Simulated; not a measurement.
**Relaxing TiRh**

Method: DFT r2SCAN, scalar-relativistic, plane waves, PAW. (500 eV cutoff, 14×14×12 k-mesh, Gaussian smearing of 0.10 eV, no spin polarisation)

What was changed: relaxed at 3 GPa.

Command:

```bash
dft run input.yaml --threads 1 --pin off --max-ram 2560MiB --backend cpu --events-out ev --progress --plain --runs-dir out
```

Input:

```yaml
crystal:
  lattice:
    - [2.9212524258, 0.0, 0.0]
    - [0.0, 2.9212524258, 0.0]
    - [0.0, 0.0, 3.3523754415]
  atoms:
    - { symbol: Ti, position: [0.5, 0.5, 0.5] }
    - { symbol: Rh, position: [0.0, 0.0, 0.0] }
basis:
  ecutwfc: 500
kpoints:
  mp_grid: { grid: [14, 14, 12] }
hamiltonian:
  xc: r2scan
scf:
  occupations: { method: gaussian, width: 0.1 }
output:
  forces: true
  stress: true
  eigenvalues: true
relax:
  adjacent_minimum: "off"
  f_tol: 0.008
  max_steps: 50
  cell: { stress_tol: 0.08, p_target: 3.0 }
```

F is the free energy. Steps run on the plane waves of an earlier cell, but the last one, and at times one on the way, on a freshly chosen basis, so a repeated geometry can differ a little in energy. The relaxation lowers the enthalpy F + PV at the target pressure, so F itself can rise.

Steps:

```csv
step,F − F(1) (eV),largest force component (eV/Å),V (Å³/atom),P (GPa)
1,0.0000,0.000,14.304,6.17
2,-0.0149,0.000,14.668,0.65
3,-0.0115,0.000,14.511,2.94
4,-0.0117,0.000,14.511,2.95
```

Relaxed structure:

```yaml
crystal:
  lattice:
    - [2.93538, 0.00000, 0.00000]
    - [0.00000, 2.93538, 0.00000]
    - [0.00000, 0.00000, 3.36814]
  atoms:
    - { symbol: Ti, position: [0.50000, 0.50000, 0.50000] }
    - { symbol: Rh, position: [0.00000, 0.00000, 0.00000] }
```

The structure is tetragonal, space group P4/mmm (No. 123). The conventional cell has a = 2.935 Å, b = 2.935 Å, c = 3.368 Å, α = 90.00°, β = 90.00°, γ = 90.00°. Ti (site symmetry 4/mmm) has 8 Rh at 2.67 Å and 4 Ti at 2.94 Å as nearest neighbours. Rh (site symmetry 4/mmm) has 8 Ti at 2.67 Å and 4 Rh at 2.94 Å as nearest neighbours.

The run converged. It took 86 s on 1 thread of Arm Neoverse V1, with other jobs on the host, peak memory 0.51 GiB.